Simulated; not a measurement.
## B on a Zn site in ZnS, calculated

All numbers are calculated (PBE, collinear spin where a state has unpaired electrons to hold, no spin-orbit coupling; PAW set soft_2, 420 eV, k-mesh 2×2×2 shifted by half a step), not measured.

The relaxed host crystal (Kohn–Sham gap 2.02 eV over the whole zone):

```
Zn S
1.0
     0.00000    2.72118    2.72118
     2.72118    0.00000    2.72118
     2.72118    2.72118    0.00000
Zn S
1 1
Direct
  0.00000 0.00000 0.00000
  0.25000 0.25000 0.25000
```

Supercell of 32 atoms, rows of the matrix [[-1,-1,3],[-1,-1,-1],[3,-1,-1]] times the cell vectors; B on a Zn site at (0.000, 0.000, 0.000) in fractions of the cell above. Atoms are relaxed at the host's cell; charged cells sit in a uniform background.

Question: How does the lattice relax around the defect, and where do the electrons go?

Answer: Distances from the B atom (Å), by shell of the perfect crystal:

```csv
shell,perfect crystal,charge +1,charge 0
4 S,2.36,2.01,2.01
```

```json
{"charge": "+1", "moment of the cell (μB)": "0.00", "moment on B (μB)": "0.00", "gap of the cell on the mesh (eV)": "3.39", "carriers": "none in the bands"}
{"charge": "0", "moment of the cell (μB)": "0.93", "moment on B (μB)": "0.05", "gap of the cell on the mesh (eV)": "0.04", "carriers": "in a band of the host or near its edge"}
```

On this mesh the host's own supercell has a gap of 3.59 eV.

Question: What do these numbers say about the valence and the carriers?

Answer: At charge 0 a carrier lies in a band of the host or at its edge (levels aligned by the semicore states), so it isn't shown to be bound to the defect (semilocal functionals spread carriers too far and can miss a bound one), and no level is taken from that state.

Question: Which charge does the defect take as the Fermi level crosses the gap?

Answer: No transition between neighbouring charges can be given. Lowest charge for a Fermi level at the valence band top: +1, at mid gap: +1, at the conduction band bottom: +1 (among the charges +1, 0). With the Fermi level at the valence band top the state +1 costs 1.08 eV, and 2.09 eV with the Fermi level at mid gap, which lies 1.01 eV above the valence band top; atoms are taken from and to the elements' standard states.

No formation energy is given for the neutral state, since the neutral cell holds a carrier in a band.

Caveats: semilocal functionals make gaps too small, which shifts levels too; small supercell, so energies and levels can be off by tenths of an eV; the atoms kept the symmetry of the start, so a distorted state could lie lower; the program doubts the potential alignment, as is usual in cells this small.

Cost: 6 of the runs behind this took 0.64 to 93 s of wall time each (median 4.5 s), on 8 threads of Arm Neoverse V2. Among them: PBE cell relaxation (2 atoms), 1.2 s; PBE single point (32 atoms), 3.9 s; PBE phonon run, 5 s; PBE relaxation (2 runs, 32 atoms), 19 to 93 s each. Launch command: `dft run input.yaml --threads 8 --pin off --max-ram 16384MiB --backend cpu --events-out ev --progress --plain --runs-dir out`. Each time covers all that its run computed. The machines were shared, so the times are rough. The program was a development build.
